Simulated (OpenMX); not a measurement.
The system is CrTe2.

```xyz
3
Lattice="3.8633 0.0000 0.0000 -1.9316 3.3457 0.0000 0.0000 0.0000 6.1996" Properties=species:S:1:pos:R:3 pbc="T T T"
Te    1.9316    1.1152    4.6365
Te    0.0000    2.2305    1.5631
Cr    0.0000    0.0000    3.0998
```

The cell is a database's computed one.

```yaml
Program: OpenMX 3.8.5
Task: single point
Functional: PBE
Potentials_or_basis: OpenMX 2013 PBE set, Te7.0-s3p2d2f1, Cr6.0-s3p2d2, grid cutoff 500 Ry
k_mesh: 9 × 9 × 5
Occupations: fermi-dirac, width 0.05 eV
Spin: collinear spin, ferromagnetic start
Starting_moments: "[0.0, 0.0, 3.0] μB"
```

On this cell: pressure 0.7 GPa; largest force 0.182 eV/Å; net moment 2.46 μB per cell; site moments Te -0.35; Cr +3.17 μB; band gap on the k mesh none (metal or under the smearing width).

The same run follows on a disturbed copy (atoms moved at random, drawn with an rms of 0.05 Å):

```
CELL_PARAMETERS angstrom
3.86326 0.00000 0.00000
-1.93163 3.34568 0.00000
0.00000 0.00000 6.19955
ATOMIC_POSITIONS crystal
Te 0.67804 0.34121 0.73929
Te 0.33787 0.66259 0.25176
Cr 0.01832 0.02131 0.50186
```

Problem. What does the disturbed cell give?

Solution. The energy (extrapolated to zero smearing) moves by +13.1 meV/atom; pressure 1.7 GPa; largest force 0.617 eV/Å; net moment 2.47 μB per cell; site moments Te -0.34, -0.35; Cr +3.15 μB; band gap on the k mesh none (metal or under the smearing width).

Forces on the atoms (eV/Å):
```
Te  -0.014  0.151  0.598
Te   0.015  0.339 -0.274
Cr  -0.009 -0.499 -0.318
```

Caveats: the basis of atomic orbitals isn't converged, which shifts pressures, moduli and gaps; a cell with one magnetic atom can't hold antiferromagnetic order, which such compounds often take; this functional lacks dispersion, which binds the layers, so the pressure and a relaxed spacing across them are unreliable (some runs).

Time and hardware: two timed runs behind this (PBE single point; inputs of 3 atoms) took 6 min of wall time each, on one thread of Arm Neoverse V2. Launch command: `openmx CrTe2.dat -nt 1 > CrTe2.std`. The hosts were shared, so the times are rough.
